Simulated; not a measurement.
Crystal: ThSi2.

```
Th Si
1.0
     3.98500    0.00000    0.00000
    -1.99250    3.45111    0.00000
     0.00000    0.00000    4.22000
Th Si
1 2
Direct
  0.00000 0.00000 0.00000
  0.66667 0.33333 0.50000
  0.33333 0.66667 0.50000
```

Base run:

```yaml
Program: an electronic-structure code
Functional: r2SCAN
Potentials_or_basis: all-electron LAPW, scalar-relativistic
Cutoff: 211 eV
Density_cutoff: 843 eV
Basis_error_allowed: 0.002 eV/atom
k_mesh: 8 × 8 × 6
Occupations: fermi-dirac, width 0.05 eV
Spin: no spin polarisation
```

Its results: pressure 6.8 GPa.

After a change of settings the same cell gave: pressure 3.5 GPa. Which change was it?
A. functional from r2SCAN to LDA; hubbard terms from none to Th f U = 8 eV
B. functional from r2SCAN to PBEsol
C. functional from r2SCAN to LDA

B.

Not every run made on this cell is shown here.

Cost: 10 timed runs behind this (inputs of 3 atoms) took 3.1 to 6.3 s of wall time each (median 4.4 s), on 4 threads of various AMD EPYC processors. The hosts were shared with other jobs. The program was a development build.
